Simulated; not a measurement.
The calculation used DFT LDA, scalar-relativistic, plane waves, PAW.

Plane waves to 420 eV, a k mesh through Γ of 8×8×8 on the computed 4-atom cell and Gaussian smearing (0.02 eV); no spin polarisation.

Structure with the computed forces (eV/Å) in the last three columns:

```xyz
4
Lattice="-2.2195 2.2195 5.4630 2.2195 -2.2195 5.4630 2.2195 2.2195 -5.4630" Properties=species:S:1:pos:R:3:forces:R:3 pbc="T T T" pressure_GPa=13.42
Hg    0.0000    0.0000    1.0453    0.0000    0.0000   15.5760
Hg    0.0000    0.0000    9.8807    0.0000    0.0000  -15.5760
Br    0.0000    0.0000    3.7525    0.0000    0.0000   -0.5220
Br    0.0000    0.0000    7.1736    0.0000    0.0000    0.5220
```

Stress tensor (GPa, compression positive):

```
-0.59  0.00  0.00
 0.00 -0.59  0.00
 0.00  0.00 41.44
```

Spin–orbit coupling is left out, which can shift energies with elements as heavy as these. Some atoms are far too close here, so the PAW spheres overlap strongly and the numbers are rough.

Timing: the LDA single point behind this (4 atoms in its input) took 15 s of wall time on one thread (processor not recorded). The command was `dft run input.yaml --threads 1 --pin off --max-ram 1331MiB --backend cpu --events-out ev --progress --plain --runs-dir out`. The program was a development build.
